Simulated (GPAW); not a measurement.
# Sb (Im-3m) in GPAW: settings compared

Aim: see how the results for Sb move with the level of theory and the settings. Levels: PBE, PBEsol. Tasks: single point, relaxation of cell and atoms.

All numbers are computed with GPAW 26.7.0; they aren't measurements. Logs are shortened: lines on timing, memory, paths and dates and some standing lists are left out, and cuts for length are marked. The log counts tension as positive stress, the text compression.

## 1. The structure

Symmetry: Im-3m, No. 229, cubic system. Conventional cell: a = 3.743 Å, b = 3.743 Å, c = 3.743 Å, α = 90.00°, β = 90.00°, γ = 90.00°. Sb (site symmetry m-3m) has 8 Sb at 3.24 Å as nearest neighbours.

This isn't the form of Sb at room conditions, which is rhombohedral.

## 2. Single point, PBE

Contents of run.py:

```python
from ase.dft.bandgap import bandgap
from ase.io import read, write
from ase.units import GPa
from gpaw import GPAW, PW

atoms = read('POSCAR')

calc = GPAW(mode=PW(400),
            xc='PBE',
            kpts={'size': (8, 8, 8), 'gamma': True},
            occupations={'name': 'fermi-dirac', 'width': 0.05},
            nbands=15,
            maxiter=120,
            txt='gpaw.txt')
atoms.calc = calc
energy = atoms.get_potential_energy()
forces = atoms.get_forces()
stress = atoms.get_stress()
calc.write('gs.gpw')
write('result.traj', atoms)
print(f'Energy: {energy:.6f} eV')
print('Forces (eV/A):')
print(forces.round(4))
print('Stress (GPa):', (stress / GPa).round(3))
print('Fermi level:', round(calc.get_fermi_level(), 4), 'eV')
print(f'Gap: {bandgap(calc)[0]:.4f} eV, direct: {bandgap(calc, direct=True)[0]:.4f} eV')
```

Contents of POSCAR:

```
Sb
1.0
   -1.8713408863      1.8713408863      1.8713408863
    1.8713408863     -1.8713408863      1.8713408863
    1.8713408863      1.8713408863     -1.8713408863
Sb
1
Direct
    0.0000000000      0.0000000000      0.0000000000
```

Potentials or basis: GPAW PAW data sets (gpaw-data 1.2.1), pw.

The run is started by

```sh
OMP_NUM_THREADS=1 python run.py
```

gpaw.txt:

```text
__  _  _
 | _ |_)|_||  |
 |__||  | ||/\| - 26.7.0

Input parameters:
  mode=PW(ecut=400.0),
  kpts=MonkhorstPack(size=(8, 8, 8), gamma=True),
  maxiter=120,
  nbands=15,
  occupations=Occupations(name='fermi-dirac', width=0.05),
  xc=XC(name='PBE')

Diagonalizing LCAO Hamiltonian
Converting LCAO to pw mode

       Sb

Atoms  # Å, Bohr magnetons
|   | symbol |        x |        y |        z |    initial magnetic moments |
|---|--------|----------|----------|----------|-----------------------------|
| 0 |     Sb | 0.000000 | 0.000000 | 0.000000 | ( 0.0000,  0.0000,  0.0000) |

Unit cell  # Å
| periodic |         x |         y |         z |  lengths |     angles |
|----------|-----------|-----------|-----------|----------|------------|
|      yes | -1.871341 |  1.871341 |  1.871341 | 3.241257 | 109.471221 |
|      yes |  1.871341 | -1.871341 |  1.871341 | 3.241257 | 109.471221 |
|      yes |  1.871341 |  1.871341 | -1.871341 | 3.241257 | 109.471221 |

Number of symmetries: 48
Symmetry operations  # r_c * U_cc + t_c -> r_c
|    | kind |            matrix            |
|----|------|------------------------------|
|  0 |  σ   |  1, 1, 1,  0, 0,-1,  0,-1, 0 |
|  1 |  C4  |  1, 1, 1,  0, 0,-1, -1, 0, 0 |
|  2 |  C2  |  1, 1, 1,  0,-1, 0,  0, 0,-1 |
|  3 |  S6  |  1, 1, 1,  0,-1, 0, -1, 0, 0 |
|  4 |  S6  |  1, 1, 1, -1, 0, 0,  0, 0,-1 |
|  5 |  C4  |  1, 1, 1, -1, 0, 0,  0,-1, 0 |
|  6 |  E   |  1, 0, 0,  0, 1, 0,  0, 0, 1 |
|  7 |  σ   |  1, 0, 0,  0, 1, 0, -1,-1,-1 |
|  8 |  σ   |  1, 0, 0,  0, 0, 1,  0, 1, 0 |
|  9 |  C3  |  1, 0, 0,  0, 0, 1, -1,-1,-1 |
| 10 |  C3  |  1, 0, 0, -1,-1,-1,  0, 1, 0 |
| 11 |  σ   |  1, 0, 0, -1,-1,-1,  0, 0, 1 |
| 12 |  σ   |  0, 1, 0,  1, 0, 0,  0, 0, 1 |
| 13 |  C2  |  0, 1, 0,  1, 0, 0, -1,-1,-1 |
| 14 |  C3  |  0, 1, 0,  0, 0, 1,  1, 0, 0 |
| 15 |  S4  |  0, 1, 0,  0, 0, 1, -1,-1,-1 |
| 16 |  S4  |  0, 1, 0, -1,-1,-1,  1, 0, 0 |
| 17 |  C3  |  0, 1, 0, -1,-1,-1,  0, 0, 1 |
| 18 |  C3  |  0, 0, 1,  1, 0, 0,  0, 1, 0 |
| 19 |  S4  |  0, 0, 1,  1, 0, 0, -1,-1,-1 |
| 20 |  σ   |  0, 0, 1,  0, 1, 0,  1, 0, 0 |
| 21 |  C3  |  0, 0, 1,  0, 1, 0, -1,-1,-1 |
| 22 |  C2  |  0, 0, 1, -1,-1,-1,  1, 0, 0 |
| 23 |  S4  |  0, 0, 1, -1,-1,-1,  0, 1, 0 |
| 24 |  C4  |  0, 0,-1,  1, 1, 1,  0,-1, 0 |
| 25 |  σ   |  0, 0,-1,  1, 1, 1, -1, 0, 0 |
| 26 |  S6  |  0, 0,-1,  0,-1, 0,  1, 1, 1 |
| 27 |  C2  |  0, 0,-1,  0,-1, 0, -1, 0, 0 |
| 28 |  C4  |  0, 0,-1, -1, 0, 0,  1, 1, 1 |
| 29 |  S6  |  0, 0,-1, -1, 0, 0,  0,-1, 0 |
| 30 |  S6  |  0,-1, 0,  1, 1, 1,  0, 0,-1 |
| 31 |  C4  |  0,-1, 0,  1, 1, 1, -1, 0, 0 |
| 32 |  C4  |  0,-1, 0,  0, 0,-1,  1, 1, 1 |
| 33 |  S6  |  0,-1, 0,  0, 0,-1, -1, 0, 0 |
| 34 |  σ   |  0,-1, 0, -1, 0, 0,  1, 1, 1 |
| 35 |  C2  |  0,-1, 0, -1, 0, 0,  0, 0,-1 |
| 36 |  C2  | -1, 0, 0,  1, 1, 1,  0, 0,-1 |
| 37 |  S6  | -1, 0, 0,  1, 1, 1,  0,-1, 0 |
| 38 |  S6  | -1, 0, 0,  0, 0,-1,  1, 1, 1 |
| 39 |  C2  | -1, 0, 0,  0, 0,-1,  0,-1, 0 |
| 40 |  C2  | -1, 0, 0,  0,-1, 0,  1, 1, 1 |
| 41 |  i   | -1, 0, 0,  0,-1, 0,  0, 0,-1 |
| 42 |  S4  | -1,-1,-1,  1, 0, 0,  0, 1, 0 |
| 43 |  C3  | -1,-1,-1,  1, 0, 0,  0, 0, 1 |
| 44 |  C3  | -1,-1,-1,  0, 1, 0,  1, 0, 0 |
| 45 |  σ   | -1,-1,-1,  0, 1, 0,  0, 0, 1 |
| 46 |  S4  | -1,-1,-1,  0, 0, 1,  1, 0, 0 |
| 47 |  C2  | -1,-1,-1,  0, 0, 1,  0, 1, 0 |

BZ-sampling:
  Number of BZ points: 512
  Number of IBZ points: 29

  Monkhorst-Pack size: [8, 8, 8]
  Monkhorst-Pack shift: [0.0625, 0.0625, 0.0625]

K-points  # in reciprocal-cell coordinates
|     |                                coordinates |     weight |
|-----|--------------------------------------------|------------|
|   0 | (  0.00000000,   0.00000000,   0.00000000) | 0.00195312 |
|   1 | (  0.12500000,   0.00000000,   0.00000000) | 0.02343750 |
|   2 | (  0.12500000,   0.12500000,  -0.12500000) | 0.01171875 |
|   3 | (  0.25000000,   0.00000000,  -0.12500000) | 0.04687500 |
|   4 | (  0.25000000,   0.00000000,   0.00000000) | 0.02343750 |
|   5 | (  0.25000000,   0.12500000,  -0.12500000) | 0.04687500 |
|   6 | (  0.25000000,   0.25000000,  -0.25000000) | 0.01171875 |
|   7 | (  0.25000000,   0.25000000,   0.25000000) | 0.00390625 |
|   8 | (  0.37500000,  -0.12500000,  -0.12500000) | 0.01562500 |
|   9 | (  0.37500000,   0.00000000,  -0.12500000) | 0.09375000 |
| ... |                                            |            |
|  28 | (  0.50000000,   0.50000000,   0.50000000) | 0.00195312 |

Plane wave coefficients: 490
Cutoff: 400.0 eV

Spin-components: 1 (collinear spins)
Bands:           15
Projectors:      6
Spin-degeneracy: 2
Datatype:        complex128

Parallelization:
  kpt:    1
  domain: 1
  band:   1

Density:
  Valence electrons: 15.0
  Components: 1
  Grid points: [15 15 15]
  Charge: 0.0  # |e|

Potential:
  Grid points: [15 15 15]

species:
  Sb:
    name:    Antimony
    Z:       51.0
    valence: 15
    core:    36
    charge:  0.0  # [|e|]
    compensation charges:
      type: gauss
      rc: 0.36  # [Å]
      lmax: 2
    cutoffs:
      filter: 2.23  # [Å]
      core: 2.23  # [Å]
    projectors
    | kind |    occ | energy [eV] | rcut [Å] |
    |------|--------|-------------|----------|
    |   5s |  2.000 |     -12.815 |    1.154 |
    |   5p |  3.000 |      -4.830 |    1.233 |
    |   4d | 10.000 |     -33.514 |    1.196 |
    |    s |        |      14.396 |    1.154 |
    |    p |        |      22.381 |    1.233 |
    |    d |        |      -6.303 |    1.196 |

    Using partial waves for Sb as LCAO basis

Reference energy: -176281.558248  # eV

eigensolver:
  PPCG
  Converge bands: occupied
  niter=2

density mixing:
  MSR1-Mixer
  Pratt-step length: 0.05
  Maximum mixing coefficient: 0.75
  Old densities: 10
  SVD Regularization: 0.005
  Good broyden scale: 1.0
  Trust region scale: 1.0
  Backstep threshold: 4.0
  History deletion threshold: 6.0
  Fourier metric: weight=20.0, sigma=0.015

occupation numbers:
  Fermi-Dirac:
    width: 0.0500  # eV

poisson solver:
  ecut: 3200.0  # eV

xc functional:
  name: PBE with 2 nearest neighbor stencil

convergence criteria:
- Maximum [total energy] change in last 3 cyles: 0.0005 eV / valence electron
- Maximum integral of absolute [dens]ity change: 0.0001 electrons / valence electron
- Maximum integral of absolute [eigenst]ate change: 4e-08 eV^2 / valence electron
maximum number of iterations: 120

SCF iterations
|iter     | |      energy | eigst |  dens |
|---------|-|-------------|-------|-------|
|iter:   1| |   -4.026476 | +0.01 |       |
|iter:   2| |   -4.027684 | -2.56 | -1.82 |
|iter:   3| |   -4.022596c| -2.86 | -1.84 |
|iter:   4| |   -4.022933c| -4.40 | -2.47 |
|iter:   5| |   -4.023005c| -5.43 | -3.03 |
|iter:   6| |   -4.023011c| -6.49 | -3.70 |
|iter:   7| |   -4.023011c| -7.47c| -4.78c|

Converged in 7 steps
Energy contributions relative to reference atoms: (reference = -176281.558248)

Energy contributions:
  Kinetic:           2.850073
  Coulomb:          -2.859825
  Zero:              0.219522
  External:          0.000000
  Xc:               -4.230133
  Entropy:          -0.005297
  Spinorbit:         0.000000
  ----------------------------
  Free energy:      -4.025659
  Extrapolated:     -4.023011

dipole moment: (-6.762966, -6.762966, -6.762966)  # |e|*Ang

Fermi level: 8.321
Eigenvalues  # (at kpt = [0.000, 0.000, 0.000])
| band index |      eig [eV] | occ [0-2] |
|------------|---------------|-----------|
|          0 |       -20.863 |     2.000 |
|          1 |       -20.863 |     2.000 |
|          2 |       -20.863 |     2.000 |
|          3 |       -20.784 |     2.000 |
|          4 |       -20.784 |     2.000 |
|          5 |        -4.629 |     2.000 |
|          6 |        14.098 |     0.000 |
|          7 |        14.098 |     0.000 |
|          8 |        14.098 |     0.000 |
|          9 |        19.792 |     0.000 |
|         10 |        19.792 |     0.000 |
|         11 |        19.792 |     0.000 |
|         12 |        20.309 |     0.000 |
|         13 |        20.309 |     0.000 |
|         14 |        20.342 |     0.000 |

No gap
No difference between direct/indirect transitions

Forces  # eV/Ang
|       x |       y |        z |
|---------|---------|----------|
| 0.00000 | 0.00000 | -0.00000 |  # Sb   0

Stress tensor  # eV/Ang^3
|         x |         y |        z |
|-----------|-----------|----------|
|  0.014546 | -0.000000 | 0.000000 |
| -0.000000 |  0.014546 | 0.000000 |
|  0.000000 |  0.000000 | 0.014546 |

# Writing to gs.gpw (mode='')
```

Wall time 3.1 s (1 thread of Arm Neoverse V2, shared host); peak memory 0.12 GiB.

The run converged, but some of its settings lie outside the range that counts as converged, so its numbers aren't taken as properties of the crystal.

What came out:

| Quantity | Value |
| --- | --- |
| Free energy | -4.0257 eV |
| Pressure | -2.3 GPa |
| Band gap on the k mesh | none (metal or under the smearing width) |

Caveat: the cutoff is short for stress and forces, so pressures can be off by a GPa or more.

## 3. Relaxation of cell and atoms, PBEsol

Contents of run.py:

```python
from ase import Atoms
from ase.filters import FrechetCellFilter
from ase.io import write
from ase.optimize import BFGS
from gpaw import GPAW, PW, setup_paths

setup_paths.insert(0, '.')

atoms = Atoms(['Sb'],
              cell=[[-1.8713408863, 1.8713408863, 1.8713408863],
                    [1.8713408863, -1.8713408863, 1.8713408863],
                    [1.8713408863, 1.8713408863, -1.8713408863]],
              scaled_positions=[[0.0, 0.0, 0.0]],
              pbc=True)

calc = GPAW(mode=PW(600),
            xc='PBEsol',
            kpts={'size': (10, 10, 10), 'gamma': True},
            occupations={'name': 'fermi-dirac', 'width': 0.05},
            nbands=15,
            convergence={'density': 1e-05, 'forces': 0.0001},
            maxiter=150,
            txt='gpaw.txt')
atoms.calc = calc
opt = BFGS(FrechetCellFilter(atoms), trajectory='relax.traj', logfile='-')
done = opt.run(fmax=0.02, steps=60)
calc.write('gs.gpw')
write('result.traj', atoms)
print('Converged:', done)
print('Cell:', atoms.cell.cellpar().round(4))
print('Volume:', round(atoms.get_volume(), 4))
print(atoms.get_scaled_positions().round(5))
```

Potentials or basis: PAW data sets generated in the run's folder for this functional, pw.

The run is started by

```sh
gpaw-setup -f PBEsol Sb
OMP_NUM_THREADS=1 python run.py
```

It took 27 s on 1 thread of Arm Neoverse V1, shared host; peak memory 0.16 GiB.

Results (log left out):

```
Free energy                            : -4.6470 eV
Relaxed volume                         : 26.07 Å³/atom
Relaxed cell                           : a = 3.235 Å, b = 3.235 Å, c = 3.235 Å, α = 109.47°, β = 109.47°, γ = 109.47°
Space group after relaxing (to 0.05 Å) : Im-3m (No. 229)
Energy gained by relaxing              : 0.1 meV/atom
Ionic steps                            : 3
Pressure after relaxing                : 0.0 GPa
Band gap on the k mesh                 : none (metal or under the smearing width)
```

Step by step:
| step | energy change (eV) | largest force (eV/Å) | pressure (GPa) | volume (Å³) |
| --- | --- | --- | --- | --- |
| 1 | 0.0000 | 0.0000 | -0.37 | 26.21 |
| 2 | -0.0001 | 0.0000 | -0.20 | 26.15 |
| 3 | -0.0001 | 0.0000 | 0.00 | 26.07 |

Final structure:
```
CELL_PARAMETERS angstrom
-1.86790 1.86790 1.86790
1.86790 -1.86790 1.86790
1.86790 1.86790 -1.86790
ATOMIC_POSITIONS crystal
Sb 0.00000 0.00000 0.00000
```

Levels at points of the mesh, in eV from the Fermi level:
| k point | band 5 | band 6 | band 7 | band 8 | band 9 | band 10 | band 11 |
| --- | --- | --- | --- | --- | --- | --- | --- |
| (0.00, 0.00, 0.00) | -29.08 | -13.08 | 5.74 | 5.74 | 5.74 | 11.45 | 11.45 |
| (0.50, 0.50, 0.00) | -29.03 | -8.83 | -5.78 | 1.77 | 3.84 | 6.64 | 7.19 |
| (0.50, 0.50, 0.50) | -29.04 | -5.44 | -2.05 | -2.05 | -2.05 | 2.93 | 2.93 |

Caveat: the real-space grid changes only in steps as the cell moves. Spin-orbit coupling is left out, which matters for the levels of Sb.
